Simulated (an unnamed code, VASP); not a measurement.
TiSi in VASP and in the unnamed code

INCAR

```
ALGO = Normal ; EDIFF = 1E-7
ENCUT = 520 ; GGA = PE
ISIF = 2 ; ISMEAR = -1
LASPH = True ; LCHARG = False
LREAL = False ; LWAVE = False
NBANDS = 15 ; NELM = 100
PREC = Accurate ; SIGMA = 0.05
```

The input KPOINTS:

```
k-points
0
Gamma
  7 10 10
```

File POSCAR:

```
TiSi
1.0
    3.7476055574      0.0000000000      0.0000000000
    0.0000000000      1.7822791824      2.1105655500
    0.0000000000     -1.7822791824      2.1105655500
Ti Si
1 1
Direct
    0.0000000000      0.0448360000      0.0448360000
    0.5000000000      0.5566640000      0.5566640000
```

Contents of input.yaml:

```yaml
crystal:
  lattice:
    - [3.7476055574, 0.0, 0.0]
    - [0.0, 1.7822791824, 2.11056555]
    - [0.0, -1.7822791824, 2.11056555]
  atoms:
    - { symbol: Ti, position: [0.0, 0.044836, 0.044836] }
    - { symbol: Si, position: [0.5, 0.556664, 0.556664] }
hamiltonian:
  xc: pbe
  pseudopotentials: { kind: paw }
kpoints:
  mp_grid: { grid: [7, 10, 10] }
scf:
  occupations: { method: fermi_dirac, width: 0.05 }
output:
  forces: true
  stress: true
  eigenvalues: true
```

Change from the starting cell: volume scaled by 0.96.

Alike in both runs: task single point; functional PBE; k mesh 7 × 10 × 10; occupations fermi-dirac, width 0.05 eV; no spin polarisation.

```csv
,VASP,unnamed code
version,VASP 6.6.1,unnamed code
potentials or method,"VASP PAW PBE potentials, release 64 (Ti_sv, Si)",unnamed-code PAW
plane-wave cutoff (eV),520,420
valence electrons in the cell,16,16
```

VASP gave:

```
gap on the k mesh at the Fermi level (eV)       : none
pressure (GPa)                                  : 5.8
largest component of the traceless stress (GPa) : 2.16
rms of the force components (eV/Å)              : 0.033
```

Task: What did the unnamed code give for the same quantities?

Result: gap on the k mesh at the Fermi level (eV): none; pressure (GPa): 5.9; largest component of the traceless stress (GPa): 2.12; rms of the force components (eV/Å): 0.033.

Atom by atom the forces differ by 0.000 eV/Å (rms over components). A gap of «none» marks a metal or a gap that the smearing closes.

Cost of the runs:

- unnamed code: 1.7 s of wall time on 2 threads of an Arm Neoverse V2, started by `dft run input.yaml --threads 2 --pin off --max-ram 5120MiB --backend cpu --events-out ev --progress --plain --runs-dir out`.

Each run was timed once on a host shared with other jobs, which can slow it. A time includes anything else that the run computed. The unnamed code was a development build. These times show the scale of the cost.
